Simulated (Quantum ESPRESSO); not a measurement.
# Cu2O (Cuprite) (Pn-3m) in Quantum ESPRESSO: further runs

The runs below take Cu2O (Cuprite) through band structure, single point, equation of state, with PBE.

All numbers are computed with Quantum ESPRESSO 7.5; they aren't measurements. Logs are shortened: lines on timing, memory, paths and dates and some standing lists are left out, and cuts for length are marked.

**What was measured.**

From “Importance of surface oxygen vacancies for ultrafast hot carrier relaxation and transport in Cu2O”, 2021, arxiv:2103.03167, for a bulk crystal of Cu2O: band gap 2.17 eV (direct).

From “Phonons, Nature of Bonding and Their Relation to Anomalous Thermal Expansion Behavior of M2O (M=Au, Ag, Cu)”, 2013, arxiv:1311.4701, for a bulk crystal of Cu2O: bulk modulus 112 GPa.

The runs below are set against these values where they give the same quantity.

## (1) Starting point

The structure is cubic, space group Pn-3m (No. 224). Conventional cell: a = 4.260 Å, b = 4.260 Å, c = 4.260 Å, α = 90.00°, β = 90.00°, γ = 90.00°. Cu (site symmetry -3m) is surrounded by 2 O at 1.84 Å. Around O (site symmetry -43m) lie 4 Cu at 1.84 Å.

## (2) Band structure, PBE

pw.in

```
&CONTROL
  calculation = 'scf'
  prefix = 'pwscf'
  outdir = './tmp'
  pseudo_dir = './pseudo'
  tprnfor = .true.
  tstress = .true.
  disk_io = 'low'
/
&SYSTEM
  ibrav = 0
  nat = 6
  ntyp = 2
  ecutwfc = 70
  nbnd = 57
  occupations = 'smearing'
  smearing = 'fd'
  degauss = 0.00367493
/
&ELECTRONS
  conv_thr = 1.2d-09
  electron_maxstep = 120
  mixing_beta = 0.5
/
ATOMIC_SPECIES
Cu    63.5460 Cu_ONCV_PBE-1.2.upf
O     15.9990 O_ONCV_PBE-1.2.upf
CELL_PARAMETERS angstrom
   4.2600000000    0.0000000000    0.0000000000
   0.0000000000    4.2600000000    0.0000000000
   0.0000000000    0.0000000000    4.2600000000
ATOMIC_POSITIONS crystal
Cu     0.7500000000    0.2500000000    0.7500000000
Cu     0.7500000000    0.7500000000    0.2500000000
Cu     0.2500000000    0.7500000000    0.7500000000
Cu     0.2500000000    0.2500000000    0.2500000000
O      0.5000000000    0.5000000000    0.5000000000
O      0.0000000000    0.0000000000    0.0000000000
K_POINTS automatic
6 6 6 0 0 0
```

bands.in

```
&CONTROL
  calculation = 'bands'
  prefix = 'pwscf'
  outdir = './tmp'
  pseudo_dir = './pseudo'
  disk_io = 'low'
  verbosity = 'high'
/
&SYSTEM
  ibrav = 0
  nat = 6
  ntyp = 2
  ecutwfc = 70
  nbnd = 57
  occupations = 'smearing'
  smearing = 'fd'
  degauss = 0.00367493
/
&ELECTRONS
  conv_thr = 1d-08
  electron_maxstep = 120
  mixing_beta = 0.5
  diago_full_acc = .true.
/
ATOMIC_SPECIES
Cu    63.5460 Cu_ONCV_PBE-1.2.upf
O     15.9990 O_ONCV_PBE-1.2.upf
CELL_PARAMETERS angstrom
   4.2600000000    0.0000000000    0.0000000000
   0.0000000000    4.2600000000    0.0000000000
   0.0000000000    0.0000000000    4.2600000000
ATOMIC_POSITIONS crystal
Cu     0.7500000000    0.2500000000    0.7500000000
Cu     0.7500000000    0.7500000000    0.2500000000
Cu     0.2500000000    0.7500000000    0.7500000000
Cu     0.2500000000    0.2500000000    0.2500000000
O      0.5000000000    0.5000000000    0.5000000000
O      0.0000000000    0.0000000000    0.0000000000
K_POINTS crystal
60
 0.0000000000  0.0000000000  0.0000000000 1
 0.0000000000  0.0714285714  0.0000000000 1
 0.0000000000  0.1428571429  0.0000000000 1
 0.0000000000  0.2142857143  0.0000000000 1
 0.0000000000  0.2857142857  0.0000000000 1
 0.0000000000  0.3571428571  0.0000000000 1
 0.0000000000  0.4285714286  0.0000000000 1
 0.0000000000  0.5000000000  0.0000000000 1
 0.0714285714  0.5000000000  0.0000000000 1
 0.1428571429  0.5000000000  0.0000000000 1
 0.2142857143  0.5000000000  0.0000000000 1
 0.2857142857  0.5000000000  0.0000000000 1
 0.3571428571  0.5000000000  0.0000000000 1
 0.4285714286  0.5000000000  0.0000000000 1
 0.5000000000  0.5000000000  0.0000000000 1
 0.4545454545  0.4545454545  0.0000000000 1
 0.4090909091  0.4090909091  0.0000000000 1
 0.3636363636  0.3636363636  0.0000000000 1
 0.3181818182  0.3181818182  0.0000000000 1
 0.2727272727  0.2727272727  0.0000000000 1
 0.2272727273  0.2272727273  0.0000000000 1
 0.1818181818  0.1818181818  0.0000000000 1
 0.1363636364  0.1363636364  0.0000000000 1
 0.0909090909  0.0909090909  0.0000000000 1
 0.0454545455  0.0454545455  0.0000000000 1
 0.0000000000  0.0000000000  0.0000000000 1
 0.0357142857  0.0357142857  0.0357142857 1
 0.0714285714  0.0714285714  0.0714285714 1
 0.1071428571  0.1071428571  0.1071428571 1
 0.1428571429  0.1428571429  0.1428571429 1
 0.1785714286  0.1785714286  0.1785714286 1
 0.2142857143  0.2142857143  0.2142857143 1
 0.2500000000  0.2500000000  0.2500000000 1
 0.2857142857  0.2857142857  0.2857142857 1
 0.3214285714  0.3214285714  0.3214285714 1
 0.3571428571  0.3571428571  0.3571428571 1
 0.3928571429  0.3928571429  0.3928571429 1
 0.4285714286  0.4285714286  0.4285714286 1
 0.4642857143  0.4642857143  0.4642857143 1
 0.5000000000  0.5000000000  0.5000000000 1
 0.4545454545  0.5000000000  0.4545454545 1
 0.4090909091  0.5000000000  0.4090909091 1
 0.3636363636  0.5000000000  0.3636363636 1
 0.3181818182  0.5000000000  0.3181818182 1
 0.2727272727  0.5000000000  0.2727272727 1
 0.2272727273  0.5000000000  0.2272727273 1
 0.1818181818  0.5000000000  0.1818181818 1
 0.1363636364  0.5000000000  0.1363636364 1
 0.0909090909  0.5000000000  0.0909090909 1
 0.0454545455  0.5000000000  0.0454545455 1
 0.0000000000  0.5000000000  0.0000000000 1
 0.5000000000  0.5000000000  0.0000000000 1
 0.5000000000  0.5000000000  0.0625000000 1
 0.5000000000  0.5000000000  0.1250000000 1
 0.5000000000  0.5000000000  0.1875000000 1
 0.5000000000  0.5000000000  0.2500000000 1
 0.5000000000  0.5000000000  0.3125000000 1
 0.5000000000  0.5000000000  0.3750000000 1
 0.5000000000  0.5000000000  0.4375000000 1
 0.5000000000  0.5000000000  0.5000000000 1
```

Potentials or basis: SG15 PBE 1.2.

Run with:

```
$ OMP_NUM_THREADS=1 mpirun -n 2 pw.x -nk 2 -in pw.in > pw.out
$ OMP_NUM_THREADS=1 mpirun -n 2 pw.x -nk 2 -in bands.in > bands.out
```

pw.out:

```text
This program is part of the open-source Quantum ESPRESSO suite
     for quantum simulation of materials; please cite
[... 6 lines left out ...]
     using ibrav=0 with symmetry is DISCOURAGED, use correct ibrav instead

     K-points division:     npool     =       2
     Subspace diagonalization in iterative solution of the eigenvalue problem:
     a serial algorithm will be used

     G-vector sticks info
     --------------------
     sticks:   dense  smooth     PW     G-vecs:    dense   smooth      PW
     Sum        1449    1449    421                41347    41347    6619

     Using Slab Decomposition

     bravais-lattice index     =            0
     lattice parameter (alat)  =       8.0502  a.u.
     unit-cell volume          =     521.7055 (a.u.)^3
     number of atoms/cell      =            6
     number of atomic types    =            2
     number of electrons       =        88.00
     number of Kohn-Sham states=           57
     kinetic-energy cutoff     =      70.0000  Ry
     charge density cutoff     =     280.0000  Ry
     scf convergence threshold =      1.2E-09
     mixing beta               =       0.5000
     number of iterations used =            8  plain     mixing
     Exchange-correlation= PBE
                           (   1   4   3   4   0   0   0)

     celldm(1)=   8.050233  celldm(2)=   0.000000  celldm(3)=   0.000000
     celldm(4)=   0.000000  celldm(5)=   0.000000  celldm(6)=   0.000000

     crystal axes: (cart. coord. in units of alat)
               a(1) = (   1.000000   0.000000   0.000000 )
               a(2) = (   0.000000   1.000000   0.000000 )
               a(3) = (   0.000000   0.000000   1.000000 )

     reciprocal axes: (cart. coord. in units 2 pi/alat)
               b(1) = (  1.000000  0.000000  0.000000 )
               b(2) = (  0.000000  1.000000  0.000000 )
               b(3) = (  0.000000  0.000000  1.000000 )

     PseudoPot. # 1 for Cu read from file:
     Cu_ONCV_PBE-1.2.upf
     Pseudo is Norm-conserving, Zval = 19.0
     Generated using ONCVPSP code by D. R. Hamann
     Using radial grid of  602 points,  6 beta functions with:
                l(1) =   0
                l(2) =   0
                l(3) =   1
                l(4) =   1
                l(5) =   2
                l(6) =   2

     PseudoPot. # 2 for O  read from file:
     O_ONCV_PBE-1.2.upf
     Pseudo is Norm-conserving, Zval =  6.0
     Generated using ONCVPSP code by D. R. Hamann
     Using radial grid of  602 points,  4 beta functions with:
                l(1) =   0
                l(2) =   0
                l(3) =   1
                l(4) =   1

     atomic species   valence    mass     pseudopotential
     Cu               19.00    63.54600     Cu( 1.00)
     O                 6.00    15.99900     O ( 1.00)

     48 Sym. Ops., with inversion, found (24 have fractional translation)

   Cartesian axes

     site n.     atom                  positions (alat units)
         1        Cu     tau(   1) = (   0.7500000   0.2500000   0.7500000  )
         2        Cu     tau(   2) = (   0.7500000   0.7500000   0.2500000  )
         3        Cu     tau(   3) = (   0.2500000   0.7500000   0.7500000  )
         4        Cu     tau(   4) = (   0.2500000   0.2500000   0.2500000  )
         5        O      tau(   5) = (   0.5000000   0.5000000   0.5000000  )
         6        O      tau(   6) = (   0.0000000   0.0000000   0.0000000  )

     number of k points=    20  Fermi-Dirac smearing, width (Ry)=  0.0037
                       cart. coord. in units 2pi/alat
        k(    1) = (   0.0000000   0.0000000   0.0000000), wk =   0.0092593
        k(    2) = (   0.0000000   0.0000000   0.1666667), wk =   0.0555556
        k(    3) = (   0.0000000   0.0000000   0.3333333), wk =   0.0555556
        k(    4) = (   0.0000000   0.0000000  -0.5000000), wk =   0.0277778
        k(    5) = (   0.0000000   0.1666667   0.1666667), wk =   0.1111111
        k(    6) = (   0.0000000   0.1666667   0.3333333), wk =   0.2222222
[... 12 lines left out ...]
[... 46 lines left out ...]
    10.2539  10.2539  10.7855  10.7855  13.4024  13.4024  15.3017  15.3017
    18.3284  18.3284  19.8544  19.8544  22.4004  22.4004  23.8628  23.8628
    25.1746

          k = 0.1667 0.1667 0.1667 (  5179 PWs)   bands (ev):
[... 45 lines left out ...]
  -100.6221-100.6221-100.6218-100.6218 -58.2273 -58.2210 -58.2170 -58.2170
   -57.9030 -57.9025 -57.9016 -57.8983 -57.8962 -57.8959 -57.8951 -57.8950
    -8.3808  -8.1669   4.1793   4.2737   4.7812   5.5571   5.7991   5.8373
     8.2215   8.3440   8.5919   8.9823   9.1123   9.1869   9.2446   9.2699
     9.3092   9.4112   9.5677   9.6276   9.7100   9.7528   9.8541   9.9600
    10.2304  10.3480  10.7196  10.8719  13.4691  14.2412  14.9257  15.4769
    16.9629  17.2346  21.0426  21.2175  21.9497  22.2166  24.2367  24.3011
    24.9718

          k = 0.1667-0.5000-0.5000 (  5148 PWs)   bands (ev):

  -100.6220-100.6220-100.6219-100.6219 -58.2278 -58.2206 -58.2170 -58.2170
   -57.9029 -57.9029 -57.9022 -57.8973 -57.8963 -57.8963 -57.8948 -57.8947
    -8.3918  -8.1442   4.1337   4.1337   4.8275   5.5549   5.8776   5.8776
     8.3813   8.3813   8.4353   8.9745   9.1177   9.2150   9.2150   9.3389
     9.3743   9.3743   9.5265   9.5838   9.6988   9.7577   9.9112   9.9112
    10.3791  10.3791  10.6362  10.8528  13.1229  14.3622  15.0870  15.0870
    17.1687  17.1687  21.1269  21.3480  21.7532  21.7532  24.4149  25.1531
    25.3182

          k = 0.3333 0.3333 0.3333 (  5142 PWs)   bands (ev):
[... 12 lines left out ...]
  -100.6221-100.6220-100.6219-100.6218 -58.2296 -58.2187 -58.2170 -58.2170
   -57.9040 -57.9037 -57.9031 -57.8965 -57.8952 -57.8952 -57.8951 -57.8949
    -8.4477  -8.0755   4.2167   4.3655   4.4185   5.7140   5.7823   5.8214
     8.2104   8.3058   8.4131   9.0186   9.0263   9.2084   9.2450   9.3226
     9.4188   9.4420   9.5550   9.7131   9.7431   9.8105   9.8279   9.8392
    10.4617  10.5546  10.5656  10.8863  13.8282  14.2473  14.5743  15.6500
    16.1585  16.6000  20.2037  20.5341  23.4523  23.9896  24.7779  24.8822
    25.9752

          k = 0.3333-0.5000-0.5000 (  5144 PWs)   bands (ev):

  -100.6221-100.6219-100.6219-100.6219 -58.2304 -58.2179 -58.2170 -58.2170
   -57.9041 -57.9041 -57.9039 -57.8955 -57.8952 -57.8952 -57.8949 -57.8947
    -8.4707  -8.0400   4.2399   4.2399   4.4479   5.7242   5.8117   5.8117
     8.2825   8.2825   8.2832   8.9904   8.9929   9.2312   9.2312   9.2662
     9.5034   9.5034   9.5261   9.6813   9.7729   9.7729   9.8567   9.8724
    10.4569  10.6926  10.6926  10.8914  13.5716  14.3927  14.3927  15.5778
    16.4804  16.4804  19.5031  19.9136  24.6312  24.6312  25.1532  25.3379
    26.1056

          k =-0.5000-0.5000-0.5000 (  5232 PWs)   bands (ev):

  -100.6221-100.6219-100.6219-100.6219 -58.2314 -58.2170 -58.2170 -58.2170
   -57.9046 -57.9046 -57.9046 -57.8949 -57.8949 -57.8947 -57.8947 -57.8947
    -8.4985  -8.0001   4.2953   4.2953   4.2953   5.7782   5.7782   5.7782
     8.2404   8.2404   8.2404   8.9454   8.9454   9.2291   9.2291   9.2291
     9.5303   9.5303   9.5303   9.7250   9.7250   9.7250   9.9137   9.9137
    10.3889  10.9046  10.9046  10.9046  13.9540  13.9540  13.9540  16.3525
    16.3525  16.3525  18.6006  19.2287  25.4679  25.4679  26.5448  26.5448
    26.5448

     the Fermi energy is    11.7352 ev

!    total energy              =   -1524.59105176 Ry
     estimated scf accuracy    <          3.6E-10 Ry
     smearing contrib. (-TS)   =      -0.00000912 Ry
     internal energy E=F+TS    =   -1524.59104264 Ry

     The total energy is F=E-TS. E is the sum of the following terms:
     one-electron contribution =   -1010.12274624 Ry
     hartree contribution      =     539.43764369 Ry
     xc contribution           =    -153.52849962 Ry
     ewald contribution        =    -900.37744048 Ry

     convergence has been achieved in  10 iterations

     Forces acting on atoms (cartesian axes, Ry/au):

     atom    1 type  1   force =    -0.00000000   -0.00000000    0.00000000
     atom    2 type  1   force =    -0.00000000   -0.00000000    0.00000000
     atom    3 type  1   force =    -0.00000000   -0.00000000   -0.00000000
     atom    4 type  1   force =     0.00000000    0.00000000   -0.00000000
     atom    5 type  2   force =     0.00000000    0.00000000    0.00000000
     atom    6 type  2   force =     0.00000000    0.00000000    0.00000000

     Total force =     0.000000     Total SCF correction =     0.000000

     Computing stress (Cartesian axis) and pressure

          total   stress  (Ry/bohr**3)                   (kbar)     P=      -73.43
  -0.00049916   0.00000000   0.00000000          -73.43        0.00        0.00
   0.00000000  -0.00049916   0.00000000            0.00      -73.43        0.00
   0.00000000   0.00000000  -0.00049916            0.00        0.00      -73.43

=------------------------------------------------------------------------------=
   JOB DONE.
=------------------------------------------------------------------------------=
```

It took 4 min on 2 MPI ranks of Arm Neoverse V1, shared host; peak memory 0.42 GiB.

Results:

```yaml
Free_energy: -20743.1180 eV
Band_gap_on_the_k_mesh: 0.48 eV, direct
Band_gap_along_the_path: 0.48 eV, direct
```

Levels at the corners of the path, in eV from the valence-band top:
| point | band 40 | band 41 | band 42 | band 43 | band 44 | band 45 | band 46 | band 47 | band 48 | band 49 |
| --- | --- | --- | --- | --- | --- | --- | --- | --- | --- | --- |
| Γ | -1.48 | -1.48 | 0.00 | 0.00 | 0.00 | 0.48 | 1.31 | 1.31 | 7.99 | 7.99 |
| X | -1.61 | -1.18 | -1.18 | -0.41 | -0.41 | 2.25 | 2.25 | 4.30 | 4.30 | 7.48 |
| M | -1.45 | -1.19 | -1.19 | -0.66 | -0.66 | 1.96 | 1.96 | 3.86 | 3.86 | 6.88 |
| Γ | -1.48 | -1.48 | 0.00 | 0.00 | 0.00 | 0.48 | 1.31 | 1.31 | 7.99 | 7.99 |
| R | -1.53 | -1.06 | -0.54 | -0.54 | -0.54 | 2.51 | 2.51 | 2.51 | 4.91 | 4.91 |
| X | -1.61 | -1.18 | -1.18 | -0.41 | -0.41 | 2.25 | 2.25 | 4.30 | 4.30 | 7.48 |
| M | -1.45 | -1.19 | -1.19 | -0.66 | -0.66 | 1.96 | 1.96 | 3.86 | 3.86 | 6.88 |
| R | -1.53 | -1.06 | -0.54 | -0.54 | -0.54 | 2.51 | 2.51 | 2.51 | 4.91 | 4.91 |

Caveat: the cutoff is too short for stress, so the log's stress isn't used.

## (3) Single point, PBE, 12.11 Å³/atom

Changes to pw.in since step 2:

```diff
@@ -7,3 +7,3 @@
   tstress = .true.
-  disk_io = 'low'
+  disk_io = 'nowf'
 /
@@ -13,4 +13,5 @@
   ntyp = 2
-  ecutwfc = 70
-  nbnd = 57
+  ecutwfc = 55
+  ecutrho = 440
+  nbnd = 38
   occupations = 'smearing'
@@ -25,8 +26,8 @@
 ATOMIC_SPECIES
-Cu    63.5460 Cu_ONCV_PBE-1.2.upf
-O     15.9990 O_ONCV_PBE-1.2.upf
+Cu    63.5460 Cu.paw.z_11.ld1.psl.v1.0.0-low.upf
+O     15.9990 O.pbe-n-kjpaw_psl.0.1.UPF
 CELL_PARAMETERS angstrom
-   4.2600000000    0.0000000000    0.0000000000
-   0.0000000000    4.2600000000    0.0000000000
-   0.0000000000    0.0000000000    4.2600000000
+   4.1730368231    0.0000000000    0.0000000000
+   0.0000000000    4.1730368231    0.0000000000
+   0.0000000000    0.0000000000    4.1730368231
 ATOMIC_POSITIONS crystal
```

Potentials or basis: SSSP 1.3 efficiency PBE.

Run with:

```
$ OMP_NUM_THREADS=1 mpirun -n 2 pw.x -nk 2 -in pw.in > pw.out
```

It took 42 s on 2 MPI ranks of Arm Neoverse V1, shared host; peak memory 0.46 GiB.

It converged, with:

```
Free energy            : -12729.3204 eV
Pressure               : 12.2 GPa
Band gap on the k mesh : 0.69 eV, direct
```

[end of part 1 of 2]
